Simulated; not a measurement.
Input of a run:

File input.yaml:

```yaml
crystal:
  lattice:
    - [3.9, 0.0, 0.0]
    - [0.0, 3.9, 0.0]
    - [0.0, 0.0, 3.9]
  atoms:
    - { symbol: Pt, position: [0.5, 0.5, 0.0] }
    - { symbol: Pt, position: [0.5, 0.0, 0.5] }
    - { symbol: Pt, position: [0.0, 0.5, 0.5] }
    - { symbol: Mn, position: [0.0, 0.0, 0.0], spin: 2.0 }
hamiltonian:
  xc: pbe
  pseudopotentials: { kind: paw }
magnetization:
  spin_polarized: true
  initial_magnetization: 2.0
  spin_locking: { lock_magnetization: hard }
kpoints:
  mp_grid: { grid: [6, 6, 6] }
scf:
  occupations: { method: fermi_dirac, width: 0.05 }
  lower_state_search: "off"
output:
  forces: true
  stress: true
  eigenvalues: true
  write_density: true
  write_potential: true
  elf: true
  volumetric_format: npy
```

Potentials or basis: built-in PAW.

Run with:

```sh
$ dft run input.yaml --threads 2 --pin off --max-ram 5632MiB --backend cpu --events-out ev --progress --plain --runs-dir out
```

Estimate the pressure.

1.6 GPa.

Caveat: the total moment is fixed, so each spin has its own Fermi level; the thresholds are loose for stress. Spin-orbit coupling is left out, which matters for the levels of Pt.

Time and hardware: the PBE single point behind this (4 atoms in its input) took 5.8 s (wall time) on 2 threads of Arm Neoverse V2, with a peak memory of 0.38 GiB. The host was shared, so the time is rough. The program was a development build.
